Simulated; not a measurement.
## AgAu: the effect of functional

Crystal: AgAu.

```xyz
2
Lattice="2.8955 0.0000 0.0000 -1.4477 2.5076 0.0000 0.0000 0.0000 4.6334" Properties=species:S:1:pos:R:3 pbc="T T T"
Au    1.4477    0.8359    0.0000
Ag    0.0000    0.0000    2.3167
```

The cell comes from a database or a generator and needn't be the stable form of this composition.

The cell isn't the ideal one: volume scaled by 0.96.

Alike in all runs:

* Program: an electronic-structure code
* Task: single point
* Potentials or basis: built-in PAW
* k mesh: 10 × 10 × 6
* Occupations: fermi-dirac, width 0.05 eV
* Spin: no spin polarisation

One run gave: pressure -4.5 GPa. Which functional did it use?
A. r2SCAN
B. PBEsol
C. LDA

C.

```tsv
functional	cutoff	pressure (GPa)
LDA	420 eV (not typed: the program's choice for these potentials)	-4.5
PBEsol	420 eV (not typed: the program's choice for these potentials)	0.3
r2SCAN	500 eV (not typed: the program's choice for these potentials)	5.3
```

Caveats: the PAW data sets come from PBE, with cores solved anew for the run's functional, which leaves a small shift of forces and pressure.

Runs at the PBE level aren't shown here.

Wall time of the runs with 2 atoms in the input: LDA single point, 3 s; PBEsol single point, 3 s; r2SCAN single point, 5.5 s. They ran on one thread of Intel Xeon at 2.3 GHz. The times give a sense of scale, and aren't a controlled comparison. The hosts were shared, and the program was a development build.
